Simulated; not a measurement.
**CaCd: a fit and a missing row**

CaCd, Pm-3m, a = 3.848 Å. The structure is a Materials Project entry; whether it is the stable form wasn't checked. The program: PBE, PAW, 420 eV, Γ-centred 12×12×12 mesh on 2 atoms, Gaussian smearing 0.10 eV; no spin polarisation. Symmetry fixes shape and atoms, so the cell is only scaled; pressure is positive in compression.

```
V (Å³/atom) P (GPa)
     25.075     5.25
     25.930     3.60
     26.784     2.20
     27.639     1.02
     28.494     0.01
     29.349    -0.86
     30.204    -1.60
     31.343        ?
```

Q: Take V0 = 28.494 Å³/atom, count pressures from its P0 = 0.01 GPa, fit the third-order Birch–Murnaghan form to the other rows, and predict the missing pressure.

A: With the Eulerian strain f = ½[(V0/V)^(2/3) − 1] and y = (P − P0)/[3f(1 + 2f)^(5/2)], the form is the line y = B0 + 1.5 B0 (B0′ − 4) f. Rows (f, y): 0.04448, 31.7; 0.03244, 31.5; 0.02106, 31.3; 0.01026, 31.2; -0.00976, 31.2; -0.01905, 31.0. Means f = 0.01324, y = 31.317; Σ(Δf)² = 0.002986, ΣΔfΔy = 0.02862; the slope is their ratio. y = 31.19 + 9.584 f GPa, so B0 = 31.2 GPa and B0′ = 4 + 2 × (9.584)/(3 × 31.19) = 4.20. At V = 31.343, f = -0.03078, y = 30.90 and P = -2.42 GPa. The run gave -2.42 GPa, the same to the digits shown. The form still works here, 22 % of the fitted range beyond its end.

Wall-clock times with 2 atoms in the input, where recorded: PBE single point (7 runs), 4 to 5 s each on one thread (processor not recorded); PBE cell relaxation, 22 s on one thread of Arm Neoverse V1. This isn't a like-for-like benchmark. Some hosts were shared, and the program was a development build.
